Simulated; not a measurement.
Calculated with an electronic-structure code: SrAg5, settings compared

The input file (plane waves):

```yaml
crystal:
  lattice:
    - [2.82803, 4.898287, 0.0]
    - [-2.82803, 4.898287, 0.0]
    - [0.0, 0.0, 4.603584]
  atoms:
    - { symbol: Ag, position: [0.3333, 0.3334, 0.0] }
    - { symbol: Ag, position: [0.6666, 0.6667, 0.0] }
    - { symbol: Ag, position: [0.5, 0.5, 0.5] }
    - { symbol: Ag, position: [0.5, 0.0, 0.5] }
    - { symbol: Ag, position: [0.0, 0.5, 0.5] }
    - { symbol: Sr, position: [0.0, 0.0, 0.0] }
  symmetry: { tolerance: 0.0003 }
kpoints:
  mp_grid: { grid: [4, 4, 4], shift: [0, 0, 0] }
magnetization:
  spin_polarized: false
scf:
  occupations: { method: fermi_dirac }
hamiltonian:
  pseudopotentials: { kind: paw }
  xc: pbe
basis:
  ecutwfc: 420
output:
  forces: true
  stress: true
  eigenvalues: true
```

The command:

```bash
dft run input.yaml --threads 1 --pin off --max-ram 2560MiB --backend cpu --events-out ev --progress --plain --runs-dir out
```

Origin of the cell: a database entry, scaled a little.

The smearing width isn't typed, so it takes its default of 0.1 eV.

Output of this run (shortened):

```
Warning: the atoms were moved onto the symmetric positions of the space group found under crystal.symmetry.tolerance 3.0e-4 (fractional; no operation is sought that the atoms, as they stand i […]
Pseudopotentials: kind: paw
Pseudopotential: Ag, paw, valence charge 19, recommended cutoff 420 eV (normal), Ag.paw
Pseudopotential: Sr, paw, valence charge 10, recommended cutoff 420 eV (normal), Sr.paw
Functional definition: PBE
  exchange = pbe_x(kappa = kappa, mu = beta*pi^2/3)
  correlation = pbe_c(beta = beta)
Crystal: 6 atoms, lattice volume = 127.542 Å³
Basis set: ecut = 420 eV, 2439 PW (Γ), exchange–correlation on 80×80×64 points (8 copies of the dense FFT grid, shifted against one another)
Bands: 63, of which v1, the nominal top of the filled ones, is band 53 counted from 1 (52 counted from 0)
Symmetry: 24 space group operations
Space group: P6/mmm (ITA 191), of the structure as read, at distance tolerance 1.5e-3 Å
[… 5 lines left out …]
Initial density: superposition of atomic densities (neutral atoms: chi_scale 0, normalization atom), corrected by the library's trained network
Functional: x = pbe(κ = 0.804, μ = 0.219515), c = pbe(β = 0.066725)
SCF iter   1: F=—  HF=-41498.076381 eV  Δρ=2.30e-3  dr2=1.99e-2  defer=4
SCF iter   2: F=—  HF=-41498.079375 eV  Δρ=1.42e-3  dr2=2.79e-3  defer=9
SCF iter   3: F=—  HF=-41498.079185 eV  Δρ=8.28e-4  dr2=7.26e-4  defer=9
SCF iter   4: F=—  HF=-41498.079019 eV  Δρ=1.39e-4  dr2=4.81e-5  defer=9
SCF iter   5: F=—  HF=-41498.079015 eV  Δρ=8.60e-5  dr2=1.41e-5  defer=9
SCF iter   6: F=—  HF=-41498.079014 eV  Δρ=4.80e-5  dr2=3.63e-6  defer=9
SCF iter   7: F=—  HF=-41498.079013 eV  Δρ=1.36e-5  dr2=5.06e-7  defer=9
SCF iter   8: F=-41498.079013 eV  HF=-41498.079013 eV  Δρ=2.07e-6  dr2=5.88e-9
SCF 1 converged in 8 iterations: F = -41498.079013 eV  dr2 = 5.88e-9
SCF converged after 8 iterations
Free energy (F): -41498.079013 eV
Harris-Foulkes:  -41498.079013 eV  (|F-HF|=4.87e-10)
Internal energy: -41497.974319 eV  (E = F + TS)
E sigma→0 (E₀):  -41498.026666 eV
Entropy (-TS):   -0.104695 eV (-17.449 meV/atom)
Fermi energy:    14.016268 eV
--- Per-component energies (eV) ---
  E_band       = -1555.031447
  E_kinetic    = 2883.556152
  E_local      = -15165.706042  (includes V_loc(G=0)·N_el)
  E_nonlocal   = 598.548116
  E_hartree    = 6781.422215
  E_xc         = -1099.405296
  E_vxc        = -1338.800583  (∫ρ·V_xc dr)
  E_paw        = -22202.515897  (= ΣΔE_a)
  E_vpaw       = -2095.482676  (= ΣTr[D̂ρ^β])
  E_aug_tail   = 0.001526  (compensation charges beyond the density's cutoff)
  E_ewald      = -13293.875092
  E_smearing   = -0.104695  (= −TS)
  Σ components = -41498.079013   (vs F -41498.079013, Δ=0.00e0)
--- Forces (eV/Å), atoms counted from 1 ---
  atom   1  Ag     0.000000     0.000000     0.000000
  atom   2  Ag    -0.000000    -0.000000     0.000000
  atom   3  Ag     0.000000    -0.000000     0.000000
  atom   4  Ag     0.000000    -0.000000     0.000000
  atom   5  Ag     0.000000     0.000000     0.000000
  atom   6  Sr     0.000000     0.000000     0.000000
  max |Σ_I F_I| component: 1.16e-18 eV/Å
--- Stress (GPa, compression-positive) ---
        2.756653      -0.000000       0.000000
        0.000000       2.756653       0.000000
        0.000000       0.000000       5.131747
  P = ⅓ Tr σ = 3.5484 GPa (35.484 kbar)
```

The same input was run again with these changes:

1. `hamiltonian.hubbard` default → { sites: [{ species: Ag, l: d, u_eff: 1.0 }], double_counting: amf }; `hamiltonian.pseudopotentials` { kind: paw } → { kind: nc, accuracy: standard }
2. `hamiltonian.hubbard` default → { sites: [{ species: Ag, l: d, u_eff: 6.0 }], double_counting: amf }; `hamiltonian.pseudopotentials` { kind: paw } → { kind: nc }; `kpoints.mp_grid.grid` [4, 4, 4] → [3, 3, 3]
3. `scf.algorithm` default → direct_min; `basis.xc_grid` default → 2
4. `scf.occupations.method` fermi_dirac → cold; `scf.occupations.width` default → 0.3; `hamiltonian.dispersion` default → d4; `kpoints.mp_grid.shift` [0, 0, 0] → [0.5, 0.5, 0.5]

| run | end | SCF iterations | P (GPa) | max force component (eV/Å) | gap on mesh (eV) | moment (μB) | ΔE(σ→0) (meV/atom) |
| --- | --- | --- | --- | --- | --- | --- | --- |
| base | converged | 8 | 3.55 | 0.000 | none | – | 0 |
| 1 | converged | 10 | 4.06 | 0.000 | none | – | – |
| 2 | converged | 10 | 3.80 | 0.000 | none | – | – |
| 3 | converged | 6 | 3.55 | 0.000 | none | – | 0.00 |
| 4 | converged | 7 | 0.50 | 0.052 | – | – | – |

Energies are compared only where functional, datasets, charge and starting cell are the same.

Not properties of the system: run 2 (too coarse or loose: `kpoints.mp_grid.grid` = [3, 3, 3]), run 4 (too coarse or loose: `scf.occupations.width` = 0.3).

Caveats of the base run: no moments, though an odd count or open d shells may carry them; the k mesh is coarse if the cell is a metal.

Run 1: the cutoff lies below the datasets' advice.
Run 2: the cutoff lies below the datasets' advice.
Run 4: the k mesh keeps only part of the crystal's symmetry; wide smearing.

The base run ran for 6.5 s on 1 thread of AMD EPYC 7R43 64-Core Processor (Zen 3), on a shared host, peak memory 0.46 GiB, from the program's own first density.
